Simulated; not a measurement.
Write a Python script for the program, Python API that makes a calculation of the dielectric tensor and Born charges of AlP, space group P6_3mc. Settings: LDA, PAW, cutoff 463 eV, 6×6×4 k-points, fixed occupations.

```
Al P
1.0
     3.86348    0.00000    0.00000
    -1.93174    3.34587    0.00000
     0.00000    0.00000    6.34144
Al P
2 2
Direct
  0.33333 0.66667 0.00007
  0.66667 0.33333 0.50007
  0.33333 0.66667 0.37493
  0.66667 0.33333 0.87493
```

`run_eps.py`:
```python
"""Response of AlP to an electric field."""

import warnings

import dft
import numpy as np


def main() -> None:
    warnings.simplefilter("ignore", dft.DeckWarning)

    cell = (
        dft.Lattice.from_parameters(3.863483, 3.863483, 6.341443, alpha=90.0, beta=90.0, gamma=120.0)
        .atom("Al", (1 / 3, 2 / 3, 6.9e-05))
        .atom("Al", (2 / 3, 1 / 3, 0.500069))
        .atom("P", (1 / 3, 2 / 3, 0.374931))
        .atom("P", (2 / 3, 1 / 3, 0.874931))
    )

    # an insulator: whole occupations
    calc = (
        cell.calculation()
        .basis(17 * dft.Ha)
        .functional("LDA")
        .kpoints(6, 6, 4)  # the mesh must be finer for metals
        .occupations("fixed")  # whole-number filling, right only where there is a gap
        .dielectric()
    )
    res = calc.run()
    response = res.dielectric
    eps = np.asarray(response.eps_inf)

    values = np.linalg.eigvalsh(eps)
    print("principal values of eps_inf:", np.round(values, 3))
    print("refractive indices:", np.round(np.sqrt(values), 3))
    for index, (site, z) in enumerate(zip(res.lattice.sites, response.zstar_e)):
        print("Born charge tensor of", site.symbol, index)
        print(np.round(z, 3) + 0.0)
    print(f"charge neutrality missed by {response.zstar_sum_residual_pre_e:.4f} e before the sum rule")


if __name__ == "__main__":
    main()
```

```console
$ python run_eps.py
principal values of eps_inf: [8.318 8.318 8.689]
refractive indices: [2.884 2.884 2.948]
Born charge tensor of Al 0
[[2.174 0.    0.   ]
 [0.    2.174 0.   ]
 [0.    0.    2.342]]
Born charge tensor of Al 1
[[2.174 0.    0.   ]
 [0.    2.174 0.   ]
 [0.    0.    2.342]]
Born charge tensor of P 2
[[-2.174  0.     0.   ]
 [ 0.    -2.174  0.   ]
 [ 0.     0.    -2.342]]
Born charge tensor of P 3
[[-2.174  0.     0.   ]
 [ 0.    -2.174  0.   ]
 [ 0.     0.    -2.342]]
charge neutrality missed by 0.0050 e before the sum rule
```

What to keep in mind:
- Under fixed occupations the level called the Fermi level is the highest filled one on the SCF mesh; off the mesh a filled band can lie a little above it.
- Averages over directions belong to no single polarisation, least of all in layered crystals.
- The structure comes from a database of computed cells and needn't be a stable or known phase.
- This is the electronic (clamped-ion) response; a semilocal gap that is too small tends to raise it. The typed mesh is that of the SCF; the response is solved on denser meshes that the run picks.
- Run time: 41 s on 1 thread of Intel(R) Xeon(R) Processor @ 2.30GHz (shared host), peak memory 0.79 GiB.
